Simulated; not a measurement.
Point defect: Cu interstitial in WS$_{2}$

Level of theory: DFT PBE, scalar-relativistic, plane waves, PAW. Settings: 420 eV cutoff, 2×2×2 k-mesh, shifted by half a step, Gaussian smearing of 0.01 eV, collinear spin.

Host crystal, relaxed:

```
W S
1.0
     1.59387    0.92022    7.47445
    -1.59387    0.92022    7.47445
     0.00000   -1.84045    7.47445
W S
1 2
Cartesian
  0.0000 0.0000 0.0152
  0.0000 0.0000 9.0607
  0.0000 0.0000 5.9186
```

Supercell of 39 atoms, rows in host cell vectors: -2 1 2; 2 -2 1; 1 2 -2. Atoms relax at the host's cell from a start displaced at random by 0.06 Å near the defect, so other minima may exist. The cell is small, so energies carry finite-size errors of tenths of an eV. The host's Kohn–Sham gap is 1.64 eV. Atoms are taken from and returned to the elements' standard states. Charged cells are corrected for image charges with the computed static dielectric tensor (mean 8.8) and aligned with the host's potential at far atoms (alignment terms reach 0.21 eV). No band-filling term is added, and the Fermi level counts from the host's valence band top.

Spin-orbit coupling is left out, which matters for the bands and energies of heavy elements. Starting moments were lost in some runs.

Defect: Cu interstitial at (0.031, 0.031, 0.406) of the host cell.

**Question.** What is the formation energy of the neutral defect?

**Answer.** 2.11 eV.

**Question.** Does the neutral defect carry a moment, and how do its surroundings relax?

**Answer.** It changes the cell's moment by 0.98 μB. The nearest neighbours before are 2 S at 2.50 Å, 1 S at 2.51 Å; after relaxation the atoms near the site are 1 S at 2.34 Å, 1 S at 2.49 Å, 1 S at 2.50 Å, 1 S at 2.97 Å; the largest move is 0.27 Å.

**Question.** Charges +1, 0 were computed. Which is stable where in the gap?

**Answer.** Among the charges computed the stable one is +1 at the valence band top, changing to 0 at 1.25 eV. Other sites of the defect weren't tried. Levels between neighbouring charges: (+1/0) 1.25 eV.

Time and hardware: 6 of the runs behind this took 3.5 s to 9 min of wall time each (median 17 s), on 1 to 10 threads of various AMD EPYC and Intel Xeon processors (where recorded). Of these: PBE single point (39 atoms), 8.5 s on 4 threads; PBE relaxation (2 runs, 40 atoms), 7.4 to 9 min each on 4 threads. Launch command of the longest: `dft run input.yaml --threads 4 --pin off --max-ram 10240MiB --backend cpu --events-out ev --progress --plain --runs-dir out`. This isn't a like-for-like benchmark. Some machines were shared, so the times are rough. The program was a development build.
